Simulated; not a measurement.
## What moves the field gradients of LiMgVO4?

Cell of run 1: a computed structure from the Materials Project (it need not be an observed phase).

```cif
data_LiMgVO4
_symmetry_space_group_name_H-M 'Cmcm'
_symmetry_Int_Tables_number 63
_cell_length_a 5.7139
_cell_length_b 8.7143
_cell_length_c 6.3233
_cell_angle_alpha 90.000
_cell_angle_beta 90.000
_cell_angle_gamma 90.000
loop_
_atom_site_label
_atom_site_type_symbol
_atom_site_symmetry_multiplicity
_atom_site_Wyckoff_symbol
_atom_site_fract_x
_atom_site_fract_y
_atom_site_fract_z
Li Li 4 c 0.5000 0.6627 0.7500
Mg Mg 4 b 0.5000 0.0000 0.5000
V V 4 c 0.5000 0.3542 0.7500
O7 O 8 f 0.5000 0.2399 0.9705
O8 O 8 g 0.7542 0.0198 0.2500
```

One atom of each set is listed; the run and its k-mesh use a cell of 14 atoms with edges of 5.21, 5.21, 6.32 Å.

Relaxed positions (PBE, cell held):

Li (0.5000, 0.6620, 0.7500)
Mg (0.5000, 0.0000, 0.5000)
V (0.5000, 0.3542, 0.7500)
O7 (0.5000, 0.2415, 0.9681)
O8 (0.7559, 0.0219, 0.2500)

All runs are DFT with the program (plane waves and PAW, scalar-relativistic unless spin–orbit coupling is named, Γ-centred meshes, Fermi–Dirac smearing where given) in this cell.

Run 1: PBE, gradients read without the response of the cores, atoms as given; 420 eV, 5×5×4 k-points, smearing 0.02 eV.
Run 2: PBE, gradients read without the response of the cores, atoms relaxed; 420 eV, 5×5×4 k-points, smearing 0.02 eV.
Run 3: r2SCAN, gradients read without the response of the cores, at the relaxed atoms; 500 eV, 5×5×4 k-points, smearing 0.02 eV.

```json
{"run": "1", "Li V_zz (η)": "-0.16 (0.20)", "Mg V_zz (η)": "-0.47 (0.58)", "V V_zz (η)": "1.40 (0.24)", "O7 V_zz (η)": "1.86 (0.10)", "O8 V_zz (η)": "2.69 (0.33)"}
{"run": "2", "Li V_zz (η)": "-0.16 (0.20)", "Mg V_zz (η)": "-0.41 (0.56)", "V V_zz (η)": "1.33 (0.13)", "O7 V_zz (η)": "1.65 (0.19)", "O8 V_zz (η)": "2.53 (0.35)"}
{"run": "3", "Li V_zz (η)": "?", "Mg V_zz (η)": "?", "V V_zz (η)": "?", "O7 V_zz (η)": "?", "O8 V_zz (η)": "?"}
```

V_zz in 10²¹ V/m².

**Question.** Estimate the row of run 3.

**Answer.** Li: -0.16 (0.14); Mg: -0.42 (0.47); V: 1.34 (0.15); O7: 2.00 (0.17); O8: 2.76 (0.31). It lies nearest to run 1, from whose tensors on these sites it differs by 0.16 at most (largest principal value of the difference, on O7). Taken one at a time, the functional (r2SCAN with its higher cutoff) moves the tensors on these sites by up to 0.36 (largest principal value of the change, on O7), the positions of the atoms (as given or relaxed) by 0.21 (O7).

In runs 1, 3 the atoms aren't at the calculated equilibrium (largest force 0.80, 0.36 eV/Å). The cell isn't the equilibrium one in run 3 (calculated pressure -6 GPa), and the entry's cell may itself be off.

Timing: 3 timed runs behind this (inputs of 14 atoms) took 10 to 32 s of wall time each, on one thread of Intel Xeon 6975P-C (Granite Rapids). Launch command: `dft run input.yaml --threads 1 --pin off --max-ram 3072MiB --backend cpu --events-out ev --progress --plain --runs-dir out`. The hosts were shared, and the program was a development build.
